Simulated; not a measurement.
## CaMg, space group P3m1: a convergence test of the plane-wave cutoff, step by step

Program: an electronic-structure code through its Python package.

Notebook, run cell by cell (the value of a cell's last expression is shown):

**Cell 1**
```python
import dft as az
from ase import Atoms
from tabulate import tabulate
```

**Cell 2**
```python
SETTINGS = {
    "smearing": "Fermi-Dirac",
    "width_ev": 0.15,
    "xc": "PBEsol",
    "kmesh": (7, 7, 2),
    "max_iterations": 85,
}
```

**Cell 3**
```python
atoms = Atoms(
    ["Ca", "Ca", "Ca", "Mg", "Mg", "Mg"],
    scaled_positions=[
        (1 / 3, 2 / 3, 0.842165),
        (0.0, 0.0, 0.65304),
        (1 / 3, 2 / 3, 0.171761),
        (0.0, 0.0, 0.006691),
        (1 / 3, 2 / 3, 0.487797),
        (0.0, 0.0, 0.338547),
    ],
    cell=[
        (3.644552, 0.0, 0.0),
        (-1.822276, 3.156275, 0.0),
        (0.0, 0.0, 17.054413),
    ],
    pbc=True,
)
xtal = az.Crystal.from_ase(atoms)
```

**Cell 4**
```python
len(xtal.resolved().sites)
```
Output:
```text
6
```

**Cell 5**
```python
calc = (
    xtal.calculation()
    .occupations(SETTINGS["smearing"], width=SETTINGS["width_ev"])
    .functional(SETTINGS["xc"])
    .kpoints(*SETTINGS["kmesh"])
    .scf(max_iterations=SETTINGS["max_iterations"])
)

rows = []
for value in [250, 325, 400, 475]:
    summary = calc.basis(value).run().report
    rows.append((value, summary["free_energy_ev"] / len(summary["lattice"]["sites"]), summary["n_iterations"], summary["n_pw"]))
```
Output:
```text
DeckWarning: basis.ecutwfc = 250 eV is below the records' recommended 420 eV, and the density's cutoff is lower with it unless basis.ecutrho_ratio is high enough to keep the records' density cutoff: compare with a run at a higher cutoff
DeckWarning: basis.ecutwfc = 325 eV is below the records' recommended 420 eV, and the density's cutoff is lower with it unless basis.ecutrho_ratio is high enough to keep the records' density cutoff: compare with a run at a higher cutoff
DeckWarning: basis.ecutwfc = 400 eV is below the records' recommended 420 eV, and the density's cutoff is lower with it unless basis.ecutrho_ratio is high enough to keep the records' density cutoff: compare with a run at a higher cutoff
```

**Cell 6**
```python
print(tabulate(rows, headers=["cutoff (eV)", "F/atom (eV)", "iterations", "plane waves"], floatfmt=".4f", tablefmt="grid"))
```
Output:
```text
+---------------+---------------+--------------+---------------+
|   cutoff (eV) |   F/atom (eV) |   iterations |   plane waves |
+===============+===============+==============+===============+
|           250 |    -1852.6550 |            7 |          1783 |
+---------------+---------------+--------------+---------------+
|           325 |    -1852.8483 |            7 |          2631 |
+---------------+---------------+--------------+---------------+
|           400 |    -1852.8532 |            7 |          3493 |
+---------------+---------------+--------------+---------------+
|           475 |    -1852.8533 |            7 |          4669 |
+---------------+---------------+--------------+---------------+
```

**Cell 7**
```python
# the last row is the reference
for row in rows[:-1]:
    shift = 1000 * (row[1] - rows[-1][1])
    print(f"{row[0]}: {shift:+.2f} meV/atom" + ("  (within 2 meV)" if abs(shift) < 2 else ""))
```
Output:
```text
250: +198.30 meV/atom
325: +5.04 meV/atom
400: +0.09 meV/atom  (within 2 meV)
```

From 400 eV on it stays within 2 meV an atom of the value at 475 eV; the first row (250 eV) is off by 198.3 meV and the last but one by 0.09 meV. The energy falls steadily, as expected when plane waves are added. The last run costs about 2.2 times the first.

Reading the output:
- A Fermi-Dirac width this large means warm electrons, whose thermal share enters the free energy.
- This cell is a computed structure, which may not be the phase found in nature.
- Warnings are shown shortened and without file and line.
- Shifts are counted from the last row, which is itself no proven limit.
- It ran for 25 s on 1 thread of Arm Neoverse V2, with other jobs on the host, peak memory 0.47 GiB.
